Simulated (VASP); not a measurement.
A run of VASP 6.6.1:

The input INCAR:

```
  ALGO = Normal
  EDIFF = 1E-7
  ENCUT = 520
  GGA = PS
  ISIF = 2
  ISMEAR = -1
  ISPIN = 2
  LASPH = True
  LCHARG = False
  LDAU = True
  LDAUJ = 0 0 0
  LDAUL = 2 -1 -1
  LDAUPRINT = 1
  LDAUTYPE = 2
  LDAUU = 4 0 0
  LEFG = True
  LMAXMIX = 4
  LORBIT = 11
  LREAL = False
  LWAVE = False
  MAGMOM = 5 5 0 0 0 0 0 0 0 0
  NELM = 150
  PREC = Accurate
  SIGMA = 0.02
```

File KPOINTS:

```
k-points
0
Gamma
  3 3 3
```

The input POSCAR:

```
FeBiO3
1.0
    2.7938000000      1.6130011821      4.6223333333
   -2.7938000000      1.6130011821      4.6223333333
    0.0000000000     -3.2260023641      4.6223333333
Fe Bi O
2 2 6
Direct
    0.2212000000      0.2212000000      0.2212000000
    0.7212000000      0.7212000000      0.7212000000
    0.0000000000      0.0000000000      0.0000000000
    0.5000000000      0.5000000000      0.5000000000
    0.3973000000      0.5233000000      0.9423000000
    0.9423000000      0.3973000000      0.5233000000
    0.5233000000      0.9423000000      0.3973000000
    0.4423000000      0.0233000000      0.8973000000
    0.0233000000      0.8973000000      0.4423000000
    0.8973000000      0.4423000000      0.0233000000
```

Potentials or basis: VASP PAW PBE potentials, release 64 (Fe, Bi_d, O).

The run is started by

```console
$ cat potpaw_PBE.64/Fe/POTCAR potpaw_PBE.64/Bi_d/POTCAR potpaw_PBE.64/O/POTCAR > POTCAR
$ mpirun -np 1 vasp_std > vasp.out
```

Hardware: 1 thread of Intel(R) Xeon(R) Platinum 8559C (Emerald Rapids), with other jobs on the host.

Task: How long does it take, and how much memory?

Result: It took 84 s on 1 thread of Intel(R) Xeon(R) Platinum 8559C (Emerald Rapids), on a shared host, peak memory 0.34 GiB. Counts: scf iterations 20, k points 6.
